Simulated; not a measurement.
ErSb:

```xyz
2
Lattice="0.0000 3.0530 3.0530 3.0530 0.0000 3.0530 3.0530 3.0530 0.0000" Properties=species:S:1:pos:R:3 pbc="T T T"
Er    0.0000    0.0000    0.0000
Sb    3.0530    3.0530    3.0530
```

Alike in all runs: program unnamed; functional PBE; potentials or basis built-in PAW; cutoff 420 eV (not typed: the program's choice for these potentials); k mesh 8 × 8 × 8; occupations fermi-dirac, width 0.05 eV.

Starts and where they ended:

```csv
start,free energy over the lowest (meV/atom),net moment (μB),site or absolute moments (μB),gap
"collinear spin, random start of up to 2.8 μB",0.0,2.71,Er +2.66; Sb +0.01,none (metal or under the smearing width)
"collinear spin, ferromagnetic start of up to 3 μB",0.0,2.71,Er +2.66; Sb +0.01,none (metal or under the smearing width)
no spin polarisation,747.5,-,-,none (metal or under the smearing width)
```

Allowing spin polarisation gains 748 meV/atom. A still lower state may exist.

Caveats: without U or exact exchange the f levels are misplaced, which can close gaps and shift moments and volumes; the magnetic or orbital state may not be the lowest (some runs); spin-orbit coupling is left out, which moves the levels of the heavy elements (some runs).

Timing: 3 timed runs behind this (PBE single point; inputs of 2 atoms) needed 1.1 to 30 s of wall time each, on 2 threads of Arm Neoverse V2. Launch command: `dft run input.yaml --threads 2 --pin off --max-ram 5632MiB --backend cpu --events-out ev --progress --plain --runs-dir out`. The hosts were shared, so the times are rough. The program was a development build.
